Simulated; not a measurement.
HfZn₂: computed properties

Theory: DFT r2SCAN, scalar-relativistic, plane waves, PAW.

Cutoff 500 eV; k points 8×8×8 on the computed 6-atom cell (Γ-centred); Gaussian smearing, width 0.10 eV; no spin polarisation.

The structure is relaxed at this level of theory with its symmetry kept. Whether it is the stable form of this composition wasn't checked.

It takes space group Fd-3m (No. 227, cubic). The conventional cell has a = 7.283 Å, b = 7.283 Å, c = 7.283 Å, α = 90.00°, β = 90.00°, γ = 90.00°. Hf (site symmetry -43m) has 12 Zn at 3.02 Å and 4 Hf at 3.15 Å as nearest neighbours. Zn (site symmetry -3m) is surrounded by 6 Zn at 2.57 Å.

* Volume per atom: 16.10 Å³
* Formation energy from the elements' standard states (uncorrected): -0.254 eV/atom
* Generalised Kohn–Sham band gap: none (metal)
* Density of states at the Fermi level: 8.24 states/eV per cell
* Löwdin character within 0.5 eV of the Fermi level: Hf 5d 76 %, unprojected 17 %
* Bulk modulus: 122 GPa
* Its pressure derivative: 4.2
* Bader charges (e): Hf (2 in the cell) 1.14, Zn (4 in the cell) -0.57

Spin-orbit coupling is left out, which matters for the bands of heavy elements.

Cost: 6 runs of about 3.4 core-minutes in all, on Intel Xeon Platinum 8488C (Sapphire Rapids) (shared hosts).